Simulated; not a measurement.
# Will Rh and Ir mix in Rh?

Theory: DFT PBEsol, scalar-relativistic, plane waves, PAW. (420 eV cutoff, 8×12×12 k-mesh, Gaussian smearing of 0.10 eV, no spin polarisation)

The relaxed crystal:

```yaml
crystal:
  lattice:
    - [0.00000, 0.00000, -4.33613]
    - [-4.03032, -2.32691, 0.00000]
    - [0.00000, 4.65381, 0.00000]
  atoms:
    - { symbol: Rh, position: [0.25000, 0.33333, 0.33333] }
    - { symbol: Rh, position: [0.25000, 0.66667, 0.00000] }
    - { symbol: Rh, position: [0.25000, 0.00000, 0.66667] }
    - { symbol: Rh, position: [0.75000, 0.66667, 0.66667] }
    - { symbol: Rh, position: [0.75000, 0.00000, 0.33333] }
    - { symbol: Rh, position: [0.75000, 0.33333, 0.00000] }
```

Ir takes some of the 6 Rh sites (atoms counted from 1 above); cell and atoms relax within the symmetry of each ordered start. Mixing energies are taken at zero smearing, per mixed site, over the two end members in this structure (P6_3/mmc (194); 13.55 and 14.11 Å³/atom), which needn't be the usual structure of either.

Spin–orbit coupling is left out, which can shift energies with elements as heavy as these.

The lowest cell of each fraction:

| x(Ir) | sites with Ir | ΔH (meV/site) |
| --- | --- | --- |
| 0.167 | 5 | -17.6 |
| 0.333 | 3 4 | -28.9 |
| 0.500 | 2 3 4 | -31.9 |
| 0.833 | 1 2 3 4 6 | -17.6 |

Q: Read these as a regular solution, ΔH = Ω x(1 − x). What Ω does each fraction give, and does one Ω describe them?

A:
```json
{"x(Ir)": "0.167", "x(1 − x)": "0.1389", "Ω (meV)": "-127", "ideal entropy (k_B/site)": "0.451"}
{"x(Ir)": "0.333", "x(1 − x)": "0.2222", "Ω (meV)": "-130", "ideal entropy (k_B/site)": "0.637"}
{"x(Ir)": "0.500", "x(1 − x)": "0.2500", "Ω (meV)": "-128", "ideal entropy (k_B/site)": "0.693"}
{"x(Ir)": "0.833", "x(1 − x)": "0.1389", "Ω (meV)": "-127", "ideal entropy (k_B/site)": "0.451"}
```

A least-squares fit gives Ω = -128 meV. The values lie close, so the parabola is a fair summary.

Q: What does that say about mixing at finite temperature?

A: ΔH < 0 at all fractions computed: these ordered cells lie below the end members, which points to ordering rather than separation on cooling, though a random alloy needn't have ΔH < 0. The scale |Ω|/2k_B = 740 K shows how far up ordering could reach in mean field, but these are already ordered cells, so a random alloy would lie higher. The estimate takes small ordered cells for a random alloy and leaves out vibrations, short-range order, melting and other structures, so it gives a scale, not a phase diagram.

Cost: 7 runs of about 19 core-minutes in all, on Intel Xeon Platinum 8375C (Ice Lake) (shared hosts).